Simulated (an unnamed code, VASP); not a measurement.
BaO2 in VASP and in the unnamed code

```
CELL_PARAMETERS angstrom
-1.91760 1.91760 3.46221
1.91760 -1.91760 3.46221
1.91760 1.91760 -3.46221
ATOMIC_POSITIONS crystal
Ba 0.00000 0.00000 0.00000
O 0.39228 0.39228 0.00000
O 0.60772 0.60772 0.00000
```

Alike in both runs: functional PBE; k mesh 10 × 10 × 10; occupations gaussian, width 0.02 eV; no spin polarisation.

The unnamed code relaxed the structure, and its values are those at the end. VASP's run is a single point on that final structure, the one shown.

|  | VASP | unnamed code |
| --- | --- | --- |
| version | VASP 6.6.1 | unnamed code |
| potentials or method | VASP PAW PBE potentials, release 64 (Ba_sv, O) | scalar-relativistic, plane waves, PAW |
| plane-wave cutoff (eV) | 520 | 420 |
| valence electrons in the cell | 22 | 22 |

```csv
,VASP,unnamed code,unnamed code less VASP
gap on the k mesh at the Fermi level (eV),2.21,2.31,+0.100
least direct gap on the mesh (eV),2.21,2.31,+0.100
pressure (GPa),1.9,0.0,-1.90
rms of the force components (eV/Å),0.100,0.002,-0.0982
```

The functional is the same, so the differences come from potentials, cutoffs and numerics.

Caveats: spin-orbit coupling is left out, which moves the levels of the heavy elements. A hybrid or GW would open this gap; PBE tends to underestimate it. A k mesh can miss the band edges.

Time and hardware:

|  | VASP | unnamed code |
| --- | --- | --- |
| wall time | not given | 31 s |
| run on | 1 core | 1 thread |
| processor | Intel Xeon Platinum 8488C (Sapphire Rapids) | Arm Neoverse V2 |
| launch command | `mpirun -np 1 vasp_std > vasp.out` | `dft run input.yaml --threads 1 --pin off --max-ram 2048MiB --backend cpu --events-out ev --progress --plain --runs-dir out` |

Each time is that of a single run on a host shared with other jobs, which can slow it. The unnamed code's time covers its whole relaxation, of 7 steps. The unnamed code was a development build.
